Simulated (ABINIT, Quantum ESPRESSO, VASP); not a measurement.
# AlGaN2: band gap by level of theory

The structure is trigonal, space group P3m1 (No. 156). Conventional cell: a = 3.145 Å, b = 3.145 Å, c = 5.097 Å, α = 90.00°, β = 90.00°, γ = 120.00°. Ga (site symmetry 3m) has 4 N at 1.93 to 1.96 Å as nearest neighbours. Around Al (site symmetry 3m) lie 4 N at 1.89 to 1.90 Å. N (site symmetry 3m) has 1 Al at 1.89 Å and 3 Ga at 1.93 Å as nearest neighbours. Around N (site symmetry 3m) lie 3 Al at 1.90 Å and 1 Ga at 1.96 Å.

The cell comes from a database or a generator and needn't be the stable form of this composition.

```tsv
rung	level	program and potentials	cutoff (eV)	k mesh	task	band gap (eV)	notes
LDA	LDA	ABINIT, JTH PAW LDA v2.0	707	10 × 10 × 5	band structure	2.89	6.5 valence electrons an atom on average
LDA	LDA	Quantum ESPRESSO, GBRV 1.5 LDA	762	10 × 10 × 5	band structure	2.89	8 valence electrons an atom on average
LDA	LDA	VASP, LDA PAW files Al, Ga_d, N, 520 eV	520	10 × 10 × 6	dielectric tensor	(a)	6.5 valence electrons an atom on average
G0W0	G0W0 on LDA	VASP, LDA PAW files Al_GW, Ga_d_GW, N_GW, 500 eV	500	6 × 6 × 4	G0W0 quasiparticle levels	4.35	bands, basis or mesh of the many-body step not converged; 6.5 valence electrons an atom on average; response cutoff 200 eV, bands 293
evGW0	evGW0 (4 iterations) on LDA	VASP, LDA PAW files Al_GW, Ga_d_GW, N_GW, 500 eV	500	6 × 6 × 4	evGW0 quasiparticle levels	4.60	bands, basis or mesh of the many-body step not converged; 6.5 valence electrons an atom on average; response cutoff 200 eV, bands 293
```

All rows: no spin polarisation. Gaps are the least found on the k mesh or the band path, and a mesh can miss the band edges. Meshes differ between rows, which moves values too. All levels ran on this one cell, unrelaxed unless noted. Meshes are those of the run's cell of 4 atoms unless a note names another. Runs on faulty files, with rough fits or with known faults for this quantity aren't shown. PBE isn't shown for this crystal. No row holds spin-orbit coupling.

Q: Estimate the value left out from the other rows.

A: (a) 2.90 eV.

Wall times with 4 atoms in the input: LDA band structure in Quantum ESPRESSO, 30 s on 2 MPI ranks. The hosts were shared, so the times are rough. Quantum ESPRESSO was version 7.5.
